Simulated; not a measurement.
A 4-atom cell of Sr2NI started from a crystallographic database, relaxed with r2SCAN+rVV10, was run in a plane-wave code under altered settings. All numbers are computed, without spin polarisation but where a row says otherwise.

```yaml
crystal:
  lattice:
    - [1.99715, 1.15306, 7.69443]
    - [-1.99715, 1.15306, 7.69443]
    - [0.00000, -2.30611, 7.69443]
  atoms:
    - { symbol: Sr, position: [0.22346, 0.22346, 0.22346] }
    - { symbol: Sr, position: [0.77654, 0.77654, 0.77654] }
    - { symbol: I, position: [0.00000, 0.00000, 0.00000] }
    - { symbol: N, position: [0.50000, 0.50000, 0.50000] }
```

The base run's other keys:
```yaml
kpoints:
  mp_grid: { grid: [6, 6, 6] }
hamiltonian:
  xc: r2scan
scf:
  occupations: { method: fixed }
  n_extra_bands: 5
```

It takes 7 iterations with 2705 plane waves at 500 eV and 32 k points, and leaves a mean stress of +0.82 GPa. The gap over this mesh is 2.230 eV.

Outcomes, with energy and stress as changes against the base:

| setting | outcome | ΔF (meV/atom) | Δ mean stress (GPa) | gap on the mesh (eV) | iterations |
| --- | --- | --- | --- | --- | --- |
| scf.occupations: fermi_dirac 0.05 | converged | 0.0 | 0.00 | 2.230 | 7 |
| hamiltonian.dispersion: d4 | converged | -79 | -0.49 | 2.230 | 7 |
| scf.mixing.ndim: 2 | converged | 0.0 | 0.00 | 2.231 | 10 |
| scf.mixing.beta: 0.05 | converged | 0.0 | 0.00 | 2.230 | 11 |
| scf.mixing.ndim: 30 | converged | 0.0 | 0.00 | 2.230 | 7 |
| basis.ecutwfc: 300 | converged, warned | +87 | -0.12 | 2.230 | 7 |
| scf.convergence.dr2_threshold: 0.01 | converged, warned | 0.0 | 0.0 | 2.231 | 6 |
| magnetization.initial_magnetization: 0.5 | refused | – | – | – | – |
| kpoints.mp_grid.grid: [1, 1, 8] | converged, warned | +377 | +2.86 | 2.529 | 8 |
| scf.occupations: cold 0.001 | converged | 0.0 | 0.00 | 2.230 | 7 |
| hamiltonian.xc: pbesol (cutoff then 420 eV) | converged | – | -1.76 | 1.831 | 7 |
| hamiltonian.xc: pw91 | refused | – | – | – | – |

A dash marks a value that wasn't obtained or can't be compared. Stress is positive in compression. Its mean hides that meshes of lower symmetry stress the axes unequally.

- hamiltonian.dispersion: d4. The free energy moves by -79 meV an atom, the mean stress by -0.49 GPa and the gap on the mesh by 0.000 eV (to 2.230). A pairwise correction adds to energy, forces and stress and leaves the bands alone.
- basis.ecutwfc: 300. 1245 plane waves in place of 2705. The free energy moves by +87 meV an atom, the mean stress by -0.12 GPa and the gap on the mesh by -0.001 eV (to 2.230). The basis is too small: these are errors of the cutoff. Warned: cutoff below recommended.
- scf.convergence.dr2_threshold: 0.01. It converges in 6 iterations against the base's 7. Even so loose a threshold leaves the results unchanged here, which can't be counted on. Warned: force scf threshold loose, stress scf threshold loose.
- magnetization.initial_magnetization: 0.5. The program doesn't start. Error: inconsistent input (scf.occupations.method, magnetization): a σ = 0 step fill (method: fixed, or a smearing width below the step floor) with no hard lock on the total moment puts the same N_el/2 bands in each spin channel, which gives a total moment of zero, but the starting moments sum to +0.5000 μB […]
- kpoints.mp_grid.grid: [1, 1, 8]. The free energy moves by +377 meV an atom, the mean stress by +2.86 GPa (single components by up to 14.0) and the gap on the mesh by +0.299 eV (to 2.529). The mesh breaks the crystal's symmetry, so the stress, and any force that symmetry no longer fixes, lose it too. The gap changes mostly because other points are sampled; a mesh that misses a band edge overestimates it. The mesh is too coarse. Warned: symmetry narrowed by mesh.
- hamiltonian.xc: pbesol. The cutoff follows the functional, from 500 to 420 eV. The mean stress moves by -1.76 GPa and the gap on the mesh by -0.399 eV (to 1.831). It's another functional on the same cell, so totals aren't comparable.
- hamiltonian.xc: pw91. The input is refused before any iteration. Error: YAML parse error: line 14 column 7: hamiltonian.xc: unknown variant `pw91`, expected one of […]

Within 1 meV an atom, 0.1 GPa and 0.005 eV of the base stay: scf.occupations: fermi_dirac 0.05; scf.mixing.ndim: 2; scf.mixing.beta: 0.05; scf.mixing.ndim: 30; scf.convergence.dr2_threshold: 0.01; scf.occupations: cold 0.001.

Spin-orbit coupling is left out, which matters wherever the heavy atoms make up the band edges.

Cost: 11 of the runs behind this (inputs of 4 atoms) took 1.8 to 5.4 s of wall time each (median 4.7 s), on 4 threads (processor not recorded). Of these: r2SCAN single point, 4.7 s. Launch command: `dft run input.yaml --threads 4 --pin off --max-ram 3686MiB --backend cpu --events-out ev --progress --plain --runs-dir out`. The program was a development build.
